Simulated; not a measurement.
The system is LaTe.

```
La Te
1.0
     0.00000    2.98733    2.98733
     2.98733    0.00000    2.98733
     2.98733    2.98733    0.00000
La Te
1 1
Cartesian
  0.0000 0.0000 0.0000
  2.9873 2.9873 2.9873
```

The cell isn't the ideal one: volume scaled by 0.8.

- Program: an electronic-structure code
- Task: relaxation of cell and atoms
- Functional: PBE
- Potentials or basis: built-in PAW
- Cutoff: 420 eV
- Density cutoff: 1680 eV
- k mesh: 7 × 7 × 7
- Occupations: methfessel-paxton, width 0.1 eV
- Spin: spin-orbit coupling, no magnetisation

At the start: pressure 23.5 GPa; volume 26.66 Å³/atom.

Where does the relaxation end?

Over 5 steps the energy falls by 437.5 meV/atom and the volume is 34.12 Å³/atom (+28.0 %); space group Fm-3m (No. 225, to 0.05 Å).

The path:
```csv
step,energy change (eV),largest force (eV/Å),pressure (GPa),volume (Å³)
1,0.0000,0.0000,23.48,53.32
2,-0.5185,0.0000,12.90,57.97
3,-0.8565,0.0000,2.34,65.64
4,-0.8744,0.0000,0.39,67.77
5,-0.8750,0.0000,0.02,68.23
```

Final structure:
```
La Te
1.0
     0.00000    3.24329    3.24329
     3.24329    0.00000    3.24329
     3.24329    3.24329    0.00000
La Te
1 1
Cartesian
  0.0000 0.0000 0.0000
  3.2433 3.2433 3.2433
```

Timing: a run of the PBE cell relaxation with spin-orbit coupling behind this (2 atoms in its input) took 14 s on 2 threads of AMD EPYC 9R45 (Zen 5). The host was shared, so the time is rough. The program was a development build.
